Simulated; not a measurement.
# RuPbO3 (Pm-3m): a series of runs

One crystal, RuPbO3, is run at these levels: PBE, PBEsol, RPBE; tasks: band structure.

Program: an electronic-structure code. These are calculated values, not measurements. Logs are shortened: lines on timing, memory, paths and dates and some standing lists are left out, and cuts for length are marked.

## 1. The structure

The structure is cubic, space group Pm-3m (No. 221). The conventional cell has a = 4.000 Å, b = 4.000 Å, c = 4.000 Å, α = 90.00°, β = 90.00°, γ = 90.00°. Pb (site symmetry m-3m) is surrounded by 12 O at 2.83 Å. Around Ru (site symmetry m-3m) lie 6 O at 2.00 Å. O (site symmetry 4/mmm) is surrounded by 2 Ru at 2.00 Å.

The cell comes from a database or a generator and needn't be the stable form of this composition.

## 2. Band structure, PBE

Contents of input.yaml:

```yaml
crystal:
  lattice:
    - [4.000143, 0.0, 0.0]
    - [0.0, 4.000143, 0.0]
    - [0.0, 0.0, 4.000143]
  atoms:
    - { symbol: Pb, position: [0.5, 0.5, 0.5] }
    - { symbol: Ru, position: [0.0, 0.0, 0.0] }
    - { symbol: O, position: [0.5, 0.0, 0.0] }
    - { symbol: O, position: [0.0, 0.5, 0.0] }
    - { symbol: O, position: [0.0, 0.0, 0.5] }
hamiltonian:
  xc: pbe
  pseudopotentials: { kind: paw }
kpoints:
  mp_grid: { grid: [5, 5, 5] }
  band_path:
    path:
      - [[0.0, 0.0, 0.0], [0.0, 0.5, 0.0], [0.5, 0.5, 0.0], [0.0, 0.0, 0.0], [0.5, 0.5, 0.5], [0.0, 0.5, 0.0]]
      - [[0.5, 0.5, 0.0], [0.5, 0.5, 0.5]]
    npoints: 14
scf:
  occupations: { method: fermi_dirac, width: 0.05 }
  n_extra_bands: 12
output:
  forces: true
  stress: true
  eigenvalues: true
  fatbands: true
```

Potentials or basis: built-in PAW.

Run with:

```console
> dft run input.yaml --threads 2 --pin off --max-ram 5632MiB --backend cpu --events-out ev --progress --plain --runs-dir out
```

Log:

```text
Warning: RAYON_NUM_THREADS=2 ignored (pool sized by the plan → 2); use --threads N
scf.n_extra_bands = 12 over 24 filled bands (N_el = 48.0): the run solves 36 bands
Engine: dft, aarch64-unknown-linux-gnu
Pseudopotentials: kind: paw
Pseudopotential: Pb, paw, valence charge 14, recommended cutoff 420 eV (normal), Pb.paw
Pseudopotential: Ru, paw, valence charge 16, recommended cutoff 420 eV (normal), Ru.paw
Pseudopotential: O, paw, valence charge 6, recommended cutoff 420 eV (normal), O.paw
Functional definition: PBE
  parameter kappa = 0.804
  parameter beta = 0.06672455060314922
  exchange = pbe_x(kappa = kappa, mu = beta*pi^2/3)
  correlation = pbe_c(beta = beta)
Crystal: 5 atoms, lattice volume = 64.007 Å³
Basis set: ecut = 420 eV, 1237 PW (Γ), exchange–correlation on 54×54×54 points (8 copies of the dense FFT grid, shifted against one another)
Bands: 36, of which v1, the nominal top of the filled ones, is band 24 counted from 1 (23 counted from 0)
Symmetry: 48 space group operations
Space group: Pm-3m (ITA 221), of the structure as read, at distance tolerance 4.0e-5 Å
k-points: 10 of 125
Non-local potential: Pb, projectors of the file, l = 0: 2, l = 1: 2, l = 2: 2, l = 3: 2
Non-local potential: Ru, projectors of the file, l = 0: 3, l = 1: 2, l = 2: 2, l = 3: 1
Non-local potential: O, projectors of the file, l = 0: 2, l = 1: 2, l = 2: 1
PAW form: soft (Blöchl's): semilocal exchange-correlation on the pseudo side does not see the compensation charge
PAW one-centre angular grid: Pb, 590 points (default); XC on 64 Gauss nodes
PAW one-centre angular grid: Ru, 590 points (default); XC on 64 Gauss nodes
PAW one-centre angular grid: O, 110 points (default); XC on 64 Gauss nodes
Initial density: superposition of atomic densities (neutral atoms: chi_scale 0, normalization atom), corrected by the library's trained network
Initial wavefunctions: pseudopotential atomic-orbital guess
Functional: x = pbe(κ = 0.804, μ = 0.2195149727645171), c = pbe(β = 0.06672455060314922)
SCF iter   1: F=—  HF=-19484.371032 eV  |F-HF|=—  |Δ(HF+E_count)|=         —  Δρ=6.61e-3  dr2=6.54e-3  ethr=1.77e-3  ⟨swp⟩=6.3  Hψ=1606  notcnv=0  defer=16
preconditioner: auto → Kerker (q_TF=auto, 2.601 Å⁻¹)  [metal: Δε(μ)=0.063 eV  Ē_g=17.255 eV  σ=0.050 eV  W_gap=0.30  n_scr=18 (ndim 8)  ℏωp=29.4 eV  f_vac=0.000  D(μ)=7.98/eV (n_scr^D=122)]
SCF iter   2: F=—  HF=-19484.371712 eV  |F-HF|=—  |Δ(HF+E_count)|=   6.80e-4  Δρ=3.41e-3  dr2=1.69e-3  ethr=1.36e-5  ⟨swp⟩=2.0  Hψ=612  notcnv=0  defer=45
SCF iter   3: F=—  HF=-19484.371641 eV  |F-HF|=—  |Δ(HF+E_count)|=   7.02e-5  Δρ=3.32e-4  dr2=3.79e-5  ethr=3.53e-6  ⟨swp⟩=2.8  Hψ=546  notcnv=0  defer=45
SCF iter   4: F=—  HF=-19484.370453 eV  |F-HF|=—  |Δ(HF+E_count)|=   1.19e-3  Δρ=8.53e-5  dr2=1.64e-6  ethr=7.90e-8  ⟨swp⟩=2.6  Hψ=552  notcnv=0  defer=45
SCF iter   5: F=—  HF=-19484.370453 eV  |F-HF|=—  |Δ(HF+E_count)|=   6.56e-7  Δρ=1.75e-5  dr2=1.78e-7  ethr=3.41e-9  ⟨swp⟩=2.4  Hψ=472  notcnv=0  defer=45
SCF iter   6: F=-19484.370454 eV  HF=-19484.370454 eV  |F-HF|=2.31e-9  |Δ(HF+E_count)|=   4.70e-8  Δρ=3.47e-6  dr2=7.89e-9  ethr=2.08e-10  ⟨swp⟩=10.6  Hψ=1879  notcnv=0
SCF 1 converged in 6 iterations: F = -19484.370454 eV  dr2 = 7.89e-9
NSCF: frozen V_eff on 86 k-points
SCF converged after 6 iterations
Free energy (F): -19484.370454 eV
Harris-Foulkes:  -19484.370454 eV  (|F-HF|=2.31e-9)
Internal energy: -19484.306317 eV  (E = F + TS)
E sigma→0 (E₀):  -19484.338385 eV
Entropy (-TS):   -0.064136 eV (-12.827 meV/atom)
Fermi energy:    12.770528 eV
--- Per-component energies (eV) ---
  E_band       = -181.825983
  E_kinetic    = 1317.085772
  E_local      = -3594.896031  (includes V_loc(G=0)·N_el)
  E_nonlocal   = 838.456714
  E_hartree    = 1281.393786
  E_xc         = -629.956178
  E_vxc        = -650.266265  (∫ρ·V_xc dr)
  E_paw        = -14335.573383  (= ΣΔE_a)
  E_vpaw       = -655.003115  (= ΣTr[D̂ρ^β])
  E_aug_tail   = 0.007280  (compensation charges beyond the density's cutoff)
  E_ewald      = -4360.824277
  E_smearing   = -0.064136  (= −TS)
  E_closure    = -0.000000  (closes the sum)
  Σ components = -19484.370454   (vs F -19484.370454, Δ=0.00e0)
--- Forces (eV/Å), atoms counted from 1 ---
  atom   1  Pb     0.00000000    -0.00000000     0.00000000
  atom   2  Ru     0.00000000     0.00000000    -0.00000000
  atom   3  O     -0.00000000    -0.00000000     0.00000000
  atom   4  O      0.00000000     0.00000000    -0.00000000
  atom   5  O      0.00000000    -0.00000000     0.00000000
  max |Σ_I F_I| component: 5.69e-29 eV/Å
--- Stress (GPa, compression-positive) ---
       -2.534682       0.000000       0.000000
        0.000000      -2.534682      -0.000000
        0.000000      -0.000000      -2.534682
  P = ⅓ Tr σ = -2.5347 GPa (-25.347 kbar)
--- Band table (eV; the first three rows and the last of 10) ---
  k-point 0: bands = ["-61.2154", "-31.1928", "-31.1928", "-31.1928", "-6.7487", "-5.7948", "-5.7948", "-4.2449", "-4.2449", "-4.2449", "-4.1714", "-4.1714", "5.3924", "7.3715", "7.3715", "7.3715", "9.7987", "9.7987", "9.7987", "9.9712", "9.9712", "9.9712", "10.4213", "10.4213", "10.4213", "12.8161", "12.8161", "18.5651", "18.5651", "18.5651", "21.2727", "21.2727", "21.8725", "27.3612", "27.3612", "27.3612"]
  k-point 1: bands = ["-61.2154", "-31.1983", "-31.1925", "-31.1925", "-6.5958", "-5.7506", "-5.7182", "-4.2575", "-4.2575", "-4.2438", "-4.2229", "-4.1586", "4.8365", "6.9874", "7.4263", "7.4263", "8.9248", "8.9248", "9.6446", "9.7206", "9.9715", "9.9715", "10.4222", "11.6069", "11.6069", "12.8169", "14.2922", "16.7281", "18.2070", "18.2070", "21.8044", "22.1836", "23.5526", "26.6335", "26.6335", "27.2577"]
  k-point 2: bands = ["-61.2153", "-31.2071", "-31.1921", "-31.1921", "-6.3454", "-5.6721", "-5.5722", "-4.3132", "-4.2776", "-4.2776", "-4.2419", "-4.1373", "4.2952", "5.6016", "7.4930", "7.4930", "8.3212", "8.3212", "9.6012", "10.0809", "10.0809", "10.4236", "10.7943", "12.6765", "12.6765", "12.8181", "14.3878", "15.8137", "17.6484", "17.6484", "22.8658", "23.6867", "25.5901", "25.8316", "25.8316", "26.9681"]
  k-point 9: bands = ["-61.2151", "-31.2055", "-31.2055", "-31.2055", "-5.6545", "-5.5617", "-5.5617", "-4.2227", "-4.2227", "-4.0326", "-4.0131", "-4.0131", "4.5815", "5.5331", "5.5331", "5.8567", "5.8567", "5.9562", "7.2113", "10.6880", "10.6880", "10.7464", "12.8130", "12.9053", "12.9053", "16.9863", "17.5501", "17.5501", "17.7498", "17.7498", "22.7546", "22.7546", "22.9625", "25.6270", "27.7769", "27.7769"]
```

It took 5.6 s on 2 threads of Arm Neoverse V1, shared host; peak memory 0.36 GiB.

What came out:

- Free energy: -19484.3705 eV
- Pressure: -2.5 GPa
- Band gap on the k mesh: none (metal or under the smearing width)

Levels at the corners of the path, in eV from the Fermi level:
| point | band 19 | band 20 | band 21 | band 22 | band 23 | band 24 | band 25 | band 26 | band 27 | band 28 |
| --- | --- | --- | --- | --- | --- | --- | --- | --- | --- | --- |
| Γ | -2.97 | -2.80 | -2.80 | -2.80 | -2.35 | -2.35 | -2.35 | 0.05 | 0.05 | 5.79 |
| X | -3.19 | -2.67 | -2.67 | -2.35 | -1.65 | 0.05 | 0.07 | 0.07 | 1.21 | 3.19 |
| M | -4.42 | -4.03 | -3.78 | -1.87 | 0.13 | 0.13 | 0.90 | 1.39 | 3.44 | 3.44 |
| Γ | -2.97 | -2.80 | -2.80 | -2.80 | -2.35 | -2.35 | -2.35 | 0.05 | 0.05 | 5.79 |
| R | -7.08 | -1.91 | -1.91 | -1.91 | 0.27 | 0.27 | 0.27 | 5.00 | 5.00 | 5.00 |
| X | -3.19 | -2.67 | -2.67 | -2.35 | -1.65 | 0.05 | 0.07 | 0.07 | 1.21 | 3.19 |
| M | -4.42 | -4.03 | -3.78 | -1.87 | 0.13 | 0.13 | 0.90 | 1.39 | 3.44 | 3.44 |
| R | -7.08 | -1.91 | -1.91 | -1.91 | 0.27 | 0.27 | 0.27 | 5.00 | 5.00 | 5.00 |

Caveat: the pressure holds a Pulay correction of +0.6 GPa for the finite cutoff; spin-orbit coupling is left out, which moves the levels of the heavy elements.

## 3. Band structure, PBEsol

input.yaml, as its differences from that of step 2:

```diff
@@ -12,3 +12,3 @@
 hamiltonian:
-  xc: pbe
+  xc: pbesol
   pseudopotentials: { kind: paw }
@@ -28,2 +28,6 @@
   eigenvalues: true
-  fatbands: true
+  fatbands: false
+  write_density: true
+  write_potential: true
+  elf: true
+  volumetric_format: npy
```

Potentials or basis: built-in PAW.

Run with:

```console
> dft run input.yaml --threads 2 --pin off --max-ram 5632MiB --backend cpu --events-out ev --progress --plain --runs-dir out
```

Log:

```text
Warning: RAYON_NUM_THREADS=2 ignored (pool sized by the plan → 2); use --threads N
scf.n_extra_bands = 12 over 24 filled bands (N_el = 48.0): the run solves 36 bands
[... 5 set-up lines as earlier in the session ...]
Functional definition: PBEsol
  exchange = pbesol_x
  correlation = pbesol_c
Crystal: 5 atoms, lattice volume = 64.007 Å³
Basis set: ecut = 420 eV, 1237 PW (Γ), exchange–correlation on 54×54×54 points (8 copies of the dense FFT grid, shifted against one another)
Bands: 36, of which v1, the nominal top of the filled ones, is band 24 counted from 1 (23 counted from 0)
[... 2 set-up lines as earlier in the session ...]
k-points: 10 of 125
[... 4 set-up lines as earlier in the session ...]
PAW frozen core: Pb, regenerated for the run's functional, and the local potential with it (the file was generated under x = pbe(κ = 0.804, μ = 0.2195149727645171), c = pbe(β = 0.06672455060314922))
PAW frozen core: Ru, regenerated for the run's functional, and the local potential with it (the file was generated under x = pbe(κ = 0.804, μ = 0.2195149727645171), c = pbe(β = 0.06672455060314922))
PAW frozen core: O, regenerated for the run's functional, and the local potential with it (the file was generated under x = pbe(κ = 0.804, μ = 0.2195149727645171), c = pbe(β = 0.06672455060314922))
[... 5 set-up lines as earlier in the session ...]
Functional: x = pbesol(κ = 0.804, μ = 0.12345679012345678), c = pbesol(β = 0.046)
SCF iter   1: F=—  HF=-19251.002139 eV  |F-HF|=—  |Δ(HF+E_count)|=         —  Δρ=1.70e-2  dr2=1.62e-1  ethr=1.77e-3  ⟨swp⟩=6.3  Hψ=1612  notcnv=0  defer=17
preconditioner: auto → Kerker (q_TF=auto, 2.601 Å⁻¹)  [metal: Δε(μ)=0.020 eV  Ē_g=17.103 eV  σ=0.050 eV  W_gap=0.10  n_scr=18 (ndim 8)  ℏωp=29.4 eV  f_vac=0.000  D(μ)=9.11/eV (n_scr^D=146)]
SCF iter   2: F=—  HF=-19250.977722 eV  |F-HF|=—  |Δ(HF+E_count)|=   2.44e-2  Δρ=8.61e-3  dr2=4.68e-2  ethr=3.38e-4  ⟨swp⟩=2.0  Hψ=483  notcnv=0  defer=54
SCF iter   3: F=—  HF=-19250.968166 eV  |F-HF|=—  |Δ(HF+E_count)|=   9.56e-3  Δρ=1.22e-3  dr2=9.69e-4  ethr=9.76e-5  ⟨swp⟩=2.0  Hψ=465  notcnv=0  defer=56
SCF iter   4: F=—  HF=-19250.967900 eV  |F-HF|=—  |Δ(HF+E_count)|=   2.66e-4  Δρ=3.13e-4  dr2=9.81e-5  ethr=2.02e-6  ⟨swp⟩=1.9  Hψ=450  notcnv=0  defer=56
SCF iter   5: F=—  HF=-19250.967353 eV  |F-HF|=—  |Δ(HF+E_count)|=   5.47e-4  Δρ=1.16e-4  dr2=1.70e-5  ethr=2.04e-7  ⟨swp⟩=2.6  Hψ=497  notcnv=0  defer=56
SCF iter   6: F=—  HF=-19250.967348 eV  |F-HF|=—  |Δ(HF+E_count)|=   4.58e-6  Δρ=3.21e-5  dr2=5.81e-7  ethr=3.55e-8  ⟨swp⟩=2.0  Hψ=462  notcnv=0  defer=56
SCF iter   7: F=-19250.967348 eV  HF=-19250.967348 eV  |F-HF|=2.96e-9  |Δ(HF+E_count)|=   5.81e-8  Δρ=6.10e-6  dr2=1.38e-8  ethr=2.08e-10  ⟨swp⟩=15.2  Hψ=2816  notcnv=0
SCF 1 converged in 7 iterations: F = -19250.967348 eV  dr2 = 1.38e-8
NSCF: frozen V_eff on 86 k-points
SCF converged after 7 iterations
Free energy (F): -19250.967348 eV
Harris-Foulkes:  -19250.967348 eV  (|F-HF|=2.96e-9)
Internal energy: -19250.900228 eV  (E = F + TS)
E sigma→0 (E₀):  -19250.933788 eV
Entropy (-TS):   -0.067120 eV (-13.424 meV/atom)
Fermi energy:    12.628907 eV
--- Per-component energies (eV) ---
  E_band       = -187.911615
  E_kinetic    = 1313.741686
  E_local      = -3592.052309  (includes V_loc(G=0)·N_el)
  E_nonlocal   = 842.912230
  E_hartree    = 1275.297418
  E_xc         = -623.483904
  E_vxc        = -646.973414  (∫ρ·V_xc dr)
  E_paw        = -14106.919575  (= ΣΔE_a)
  E_vpaw       = -656.138061  (= ΣTr[D̂ρ^β])
  E_aug_tail   = 0.007225  (compensation charges beyond the density's cutoff)
  E_ewald      = -4360.824277
  E_core_change = 0.421276  (= ΣΔE_core)
  E_smearing   = -0.067120  (= −TS)
  E_closure    = -0.000000  (closes the sum)
  Σ components = -19250.967348   (vs F -19250.967348, Δ=0.00e0)
--- Forces (eV/Å), atoms counted from 1 ---
  atom   1  Pb     0.00000000    -0.00000000     0.00000000
  atom   2  Ru    -0.00000000     0.00000000     0.00000000
  atom   3  O      0.00000000    -0.00000000    -0.00000000
  atom   4  O      0.00000000     0.00000000    -0.00000000
  atom   5  O      0.00000000    -0.00000000    -0.00000000
  max |Σ_I F_I| component: 9.46e-29 eV/Å
--- Stress (GPa, compression-positive) ---
       -9.519769       0.000000       0.000000
        0.000000      -9.519769       0.000000
        0.000000       0.000000      -9.519769
  P = ⅓ Tr σ = -9.5198 GPa (-95.198 kbar)
--- Band table (eV; the first three rows and the last of 10) ---
  k-point 0: bands = ["-61.2766", "-31.2815", "-31.2815", "-31.2815", "-6.8565", "-5.8733", "-5.8733", "-4.2925", "-4.2925", "-4.2925", "-4.2171", "-4.2171", "5.2099", "7.1521", "7.1521", "7.1521", "9.6254", "9.6254", "9.6254", "9.7911", "9.7911", "9.7911", "10.2615", "10.2615", "10.2615", "12.6322", "12.6322", "18.3598", "18.3598", "18.3598", "20.9209", "20.9209", "21.5893", "27.0654", "27.0654", "27.0654"]
  k-point 1: bands = ["-61.2765", "-31.2870", "-31.2812", "-31.2812", "-6.7000", "-5.8285", "-5.7960", "-4.3055", "-4.3055", "-4.2912", "-4.2695", "-4.2037", "4.6402", "6.7755", "7.2116", "7.2116", "8.7399", "8.7399", "9.4630", "9.5442", "9.7950", "9.7950", "10.2623", "11.4585", "11.4585", "12.6330", "14.1118", "16.4934", "17.9961", "17.9961", "21.4577", "21.8698", "23.2528", "26.3261", "26.3261", "26.9526"]
  k-point 2: bands = ["-61.2765", "-31.2958", "-31.2807", "-31.2807", "-6.4416", "-5.7488", "-5.6499", "-4.3615", "-4.3265", "-4.3265", "-4.2892", "-4.1815", "4.0930", "5.3810", "7.2919", "7.2919", "8.1189", "8.1189", "9.4203", "9.9077", "9.9077", "10.2637", "10.6306", "12.5443", "12.5443", "12.6341", "14.1444", "15.6182", "17.4289", "17.4289", "22.5274", "23.3820", "25.2862", "25.5121", "25.5121", "26.6590"]
  k-point 9: bands = ["-61.2763", "-31.2942", "-31.2942", "-31.2942", "-5.7310", "-5.6351", "-5.6351", "-4.2674", "-4.2674", "-4.0777", "-4.0574", "-4.0574", "4.3697", "5.3179", "5.3179", "5.6362", "5.6362", "5.7168", "7.0200", "10.5285", "10.5285", "10.5883", "12.6657", "12.7669", "12.7669", "16.7742", "17.3419", "17.3419", "17.5811", "17.5811", "22.4374", "22.4374", "22.6490", "25.3227", "27.4437", "27.4437"]
```

It took 4 s on 2 threads of Arm Neoverse V1, shared host; peak memory 0.37 GiB.

Results:

* Free energy: -19250.9673 eV
* Pressure: -9.5 GPa
* Band gap on the k mesh: none (metal or under the smearing width)

Levels at the corners of the path, in eV from the Fermi level:
```
point  band 20  band 21  band 22  band 23  band 24  band 25  band 26  band 27
    Γ    -2.84    -2.84    -2.84    -2.37    -2.37    -2.37     0.00     0.00
    X    -2.70    -2.70    -2.37    -1.66     0.01     0.08     0.08     1.09
    M    -4.09    -3.80    -1.89     0.14     0.14     0.91     1.34     3.36
    Γ    -2.84    -2.84    -2.84    -2.37    -2.37    -2.37     0.00     0.00
    R    -1.93    -1.93    -1.93     0.27     0.27     0.27     4.93     4.93
    X    -2.70    -2.70    -2.37    -1.66     0.01     0.08     0.08     1.09
    M    -4.09    -3.80    -1.89     0.14     0.14     0.91     1.34     3.36
    R    -1.93    -1.93    -1.93     0.27     0.27     0.27     4.93     4.93
```

Caveat: the pressure holds a Pulay correction of +0.6 GPa for the finite cutoff; spin-orbit coupling is left out, which moves the levels of the heavy elements; the PAW data sets come from PBE, with cores solved anew for the run's functional, which leaves a small shift of forces and pressure.

(Part 1 of 2 ends here.)
